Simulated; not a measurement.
## BN: the effect of functional

Crystal: BN.

```
N B
1.0
     1.27566    0.73650    3.43909
    -1.27566    0.73650    3.43909
     0.00000   -1.47301    3.43909
N B
1 1
Direct
  0.66724 0.66724 0.66724
  0.00033 0.00033 0.00033
```

The cell is a database's computed one.

The cell isn't the ideal one: volume scaled by 1.06.

Alike in all runs:

```yaml
Program: an electronic-structure code
Task: single point
Potentials_or_basis: all-electron LAPW, scalar-relativistic
Basis_error_allowed: 0.001 eV/atom
k_mesh: 12 × 12 × 12
Occupations: fermi-dirac, width 0.05 eV
Spin: no spin polarisation
```

```tsv
functional	cutoff	gap on the mesh (eV)	pressure (GPa)
LDA	506 eV (chosen from the basis error)	?	?
PBEsol	504 eV (chosen from the basis error)	4.11	-12.0
r2SCAN	504 eV (chosen from the basis error)	4.72	-13.2
```

Problem. What does the run with functional LDA give?

Solution. gap on the mesh 4.03 eV; pressure -16.4 GPa.

A k mesh can miss the band edges.

Run times: 3 timed runs behind this (inputs of 2 atoms) took 37 to 58 s of wall time each, on one thread of Arm Neoverse N1 or Arm Neoverse V1. The hosts were shared, and the program was a development build.
